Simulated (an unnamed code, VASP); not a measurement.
# AlP: VASP beside the unnamed code

The input INCAR:

```
SYSTEM = AlP
ALGO = Normal ; EDIFF = 1E-6
ENCUT = 520 ; GGA = CA
ISIF = 2 ; ISMEAR = 0
LASPH = .True. ; LCHARG = .False.
LREAL = .False. ; LWAVE = .False.
NBANDS = 16 ; NELM = 80
PREC = Accurate ; SIGMA = 0.05
```

KPOINTS

```
k-points
0
Gamma
  9 9 4
  0 0 0
```

Contents of POSCAR:

```
AlP
1.0
    3.7475783052      0.0000000000      0.0000000000
   -1.8737891526      3.2454980150      0.0000000000
    0.0000000000      0.0000000000      6.4365647972
Al P
2 2
Direct
    0.3333333333      0.6666666667      0.0000690000
    0.6666666667      0.3333333333      0.5000690000
    0.3333333333      0.6666666667      0.3749310000
    0.6666666667      0.3333333333      0.8749310000
```

Input for the unnamed code:

```yaml
crystal:
  lattice:
    - [3.7475783052, 0.0, 0.0]
    - [-1.8737891526, 3.245498015, 0.0]
    - [0.0, 0.0, 6.4365647972]
  atoms:
    - { symbol: Al, position: [0.3333333333, 0.6666666667, 6.9e-05] }
    - { symbol: Al, position: [0.6666666667, 0.3333333333, 0.500069] }
    - { symbol: P, position: [0.3333333333, 0.6666666667, 0.374931] }
    - { symbol: P, position: [0.6666666667, 0.3333333333, 0.874931] }
basis:
  ecutwfc: 420
kpoints:
  mp_grid: { grid: [9, 9, 4] }
hamiltonian:
  xc: lda
scf:
  occupations: { method: gaussian, width: 0.05 }
output:
  forces: true
  stress: true
  eigenvalues: true
```

Change from the starting cell: strain -0.030 along x and y, +0.015 along z, atoms carried along.

Alike in both runs: task single point; functional LDA; k mesh 9 × 9 × 4; occupations gaussian, width 0.05 eV; no spin polarisation.

```csv
,VASP,unnamed code
version,VASP 6.6.1,unnamed code
potentials or method,"VASP PAW LDA potentials, release 64 (Al, P)","scalar-relativistic, plane waves, PAW"
plane-wave cutoff (eV),520,420
valence electrons in the cell,16,16
```

VASP gave:

| Quantity | Value |
| --- | --- |
| gap on the k mesh at the Fermi level (eV) | 1.88 |
| least direct gap on the mesh (eV) | 2.80 |
| pressure (GPa) | 2.6 |
| largest component of the traceless stress (GPa) | 5.71 |
| rms of the force components (eV/Å) | 0.258 |

Which values does the unnamed code return?

gap on the k mesh at the Fermi level (eV): 1.89; least direct gap on the mesh (eV): 2.79; pressure (GPa): 2.5; largest component of the traceless stress (GPa): 5.67; rms of the force components (eV/Å): 0.256.

Atom by atom the forces differ by 0.002 eV/Å (rms over components).

Caveats: an odd mesh through Γ misses points on the zone boundary, where band edges often lie.
